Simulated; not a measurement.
Bulk crystal (Ti₆O) after relaxation:

```
Ti O
1.0
     5.11489    0.00000    0.00000
    -2.55745    4.42963    0.00000
     0.00000    0.00000    4.74921
Ti O
6 1
Direct
  0.33114 0.00000 0.26027
  0.00000 0.33114 0.26027
  0.66886 0.66886 0.26027
  0.00000 0.66886 0.73973
  0.66886 0.00000 0.73973
  0.33114 0.33114 0.73973
  0.00000 0.00000 0.00000
```

Miller indices refer to the conventional cell of P-31m (No. 162), a = 5.115 Å, b = 5.115 Å, c = 4.749 Å, α = 90.00°, β = 90.00°, γ = 120.00°.

Consider the (100) slab of 8 planes, 10.4 Å thick with 15 Å of vacuum as cut; outer planes Ti (top) and Ti (bottom), all atoms relaxed.

Method: DFT PBE, scalar-relativistic, plane waves, PAW. Cutoff 420 eV; k points 7×7×1 on the computed 18-atom cell (Γ-centred); Gaussian smearing, width 0.10 eV; no spin polarisation. A dipole correction removes the field between periodic images along c.

The slab isn't stoichiometric (Ti8O), so its surface energy depends on the chemical potentials; it is given with the excess atoms taken from the element's standard state, a limit at which the compound may itself be unstable, so the figure can be too low.

**Question.** Give the surface energy with the excess atoms taken from the elements.

**Answer.** 2.00 J/m².

**Question.** Estimate the work function.

**Answer.** 3.19 eV.

**Question.** The top two planes lie 1.496 Å apart in the bulk. How does relaxation change this?

**Answer.** The spacing becomes 1.374 Å (-8.1 %).

Spin polarisation was left out, and a magnetic state may lie lower.

Cost: 6 of the runs behind this (inputs of 2 to 18 atoms) needed 5.6 s to 13 min of wall time each (median 64 s), on 1 to 4 threads of Intel Xeon 6975P-C (Granite Rapids) or Intel Xeon Platinum 8488C (Sapphire Rapids), where recorded. Among them: PBE cell relaxation (7 atoms), 88 s on 2 threads; PBE relaxation (18 atoms), 13 min on 2 threads. Each time covers all that its run computed. Some hosts were shared, and the program was a development build.
